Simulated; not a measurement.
MgS built on the wurtzite prototype, relaxed with r2SCAN, was run under altered settings. All numbers are computed, without spin polarisation but where a row says otherwise.

```yaml
crystal:
  lattice:
    - [4.02863, 0.00000, 0.00000]
    - [-2.01431, 3.48889, 0.00000]
    - [0.00000, 0.00000, 6.45439]
  atoms:
    - { symbol: Mg, position: [0.33333, 0.66667, 0.99713] }
    - { symbol: Mg, position: [0.66667, 0.33333, 0.49713] }
    - { symbol: S, position: [0.33333, 0.66667, 0.37787] }
    - { symbol: S, position: [0.66667, 0.33333, 0.87787] }
```

The base run's other keys:
```yaml
kpoints:
  mp_grid: { grid: [6, 6, 4] }
hamiltonian:
  xc: pbesol
scf:
  occupations: { method: fixed }
  n_extra_bands: 5
```

It takes 6 iterations with 1785 plane waves at 420 eV and 21 k points, and leaves a mean stress of -0.32 GPa. The gap over this mesh is 3.299 eV. It ran on 4 threads of Arm Neoverse N1 (shared host).

Outcomes, with energy and stress as changes against the base:
```csv
setting,outcome,ΔF (meV/atom),Δ mean stress (GPa),gap on the mesh (eV),iterations,wall time
scf.occupations: methfessel_paxton 0.2,converged,0.0,0.00,3.299,7,1.9 s
crystal.symmetry.detect: false,converged,0.0,0.00,3.299,6,5.4 s
scf.occupations: cold 0.05,converged,0.0,0.00,3.299,7,1.9 s
basis.xc_grid: 1,converged,0.0,0.00,3.299,6,1.9 s
"kpoints.mp_grid.shift: [0, 0, 0.5]",converged,0.0,0.00,3.641,7,1.5 s
scf.n_extra_bands: 0,converged,0.0,0.00,3.299,7,1.7 s
scf.occupations: gaussian 0.05,converged,0.0,0.00,3.299,7,1.9 s
scf.occupations: cold 0.5,converged,0.0,0.00,3.299,7,1.9 s
basis.ecutwfc: 300,"converged, warned",+16.1,0.00,3.301,6,1.3 s
hamiltonian.dispersion: d3bj,converged,-235,-1.67,3.299,6,1.8 s
scf.occupations: gaussian 0.5,converged,0.0,0.00,3.299,7,1.9 s
scf.occupations: fermi_dirac 0.001,converged,0.0,0.00,3.299,7,2 s
scf.occupations: cold 0.2,converged,0.0,0.00,3.299,7,1.9 s
hamiltonian.dispersion: rvv10,refused,–,–,–,–,0.04 s
```
A dash marks a value that wasn't obtained or can't be compared. Stress is positive in compression. The base took 1.8 s.

- kpoints.mp_grid.shift: [0, 0, 0.5]. The free energy moves by 0.0 meV an atom, the mean stress by 0.00 GPa and the gap on the mesh by +0.342 eV (to 3.641). The gap changes mostly because other points are sampled; a mesh that misses a band edge overestimates it.
- basis.ecutwfc: 300. 1087 plane waves in place of 1785. The free energy moves by +16.1 meV an atom, the mean stress by 0.00 GPa and the gap on the mesh by +0.002 eV (to 3.301). The basis is too small: these are errors of the cutoff. Warned: cutoff below recommended.
- hamiltonian.dispersion: d3bj. The free energy moves by -235 meV an atom, the mean stress by -1.67 GPa and the gap on the mesh by 0.000 eV (to 3.299). A pairwise correction adds to energy, forces and stress after the SCF and leaves the bands alone.
- hamiltonian.dispersion: rvv10. It is rejected at once. Error: inconsistent input (hamiltonian.dispersion, hamiltonian.xc): `dispersion: rvv10` has no transferable b for PBE exchange — Sabatini et al. (2013) fitted b=6.3 to rPW86, and the PBE refits of Peng & Perdew (2017) are task-dependent (b=6.6 S22 / b=10.0 layered). Use `xc: {exchange: rpw86, correlation […]

Within 1 meV an atom, 0.1 GPa and 0.005 eV of the base stay: scf.occupations: methfessel_paxton 0.2; crystal.symmetry.detect: false; scf.occupations: cold 0.05; basis.xc_grid: 1; scf.n_extra_bands: 0; scf.occupations: gaussian 0.05; scf.occupations: cold 0.5; scf.occupations: gaussian 0.5; scf.occupations: fermi_dirac 0.001; scf.occupations: cold 0.2.
